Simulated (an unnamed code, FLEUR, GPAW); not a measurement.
MnAu: programs and potentials compared

```
Au Mn
1.0
     3.20776    0.00000    0.00000
     0.00000    3.20776    0.00000
     0.00000    0.00000    3.20776
Au Mn
1 1
Direct
  0.00000 0.00000 0.00000
  0.50000 0.50000 0.50000
```

The cell comes from a database or a generator and needn't be the stable form of this composition.

Alike in all runs: task band structure; functional LDA; k mesh 8 × 8 × 8; occupations fermi-dirac, width 0.05 eV; collinear spin, ferromagnetic start; no spin-orbit coupling. LDA stands for any of its common fits. Pressure is positive in compression and, in plane waves, holds the error of the finite cutoff.

```tsv
program and potentials	plane-wave cutoff (eV)	notes	band gap (eV)	pressure (GPa)	net moment per atom (μB)
FLEUR, all-electron, FLAPW	-	-	no gap	-	1.98
GPAW, the program's PAW data sets (release 1.2.1) made for this functional	600	this data set often lies off other programs	no gap	-10.70	1.97
unnamed code, all-electron LAPW, scalar-relativistic	-	-	?	?	?
```

Question: Estimate from the other rows what the run with the unnamed code, all-electron LAPW, scalar-relativistic gave.

Answer: No band gap; pressure -11.70 GPa; net moment per atom 1.98 μB. The other rows, which needn't bracket it: pressure -10.70; net moment per atom 1.97 to 1.98.

Wall-clock times with 2 atoms in the input: LDA band structure in the unnamed code, 19 s on 2 threads of AMD EPYC 7R13 (Zen 3). The times give a sense of scale. The hosts were shared, and the unnamed code was a development build.
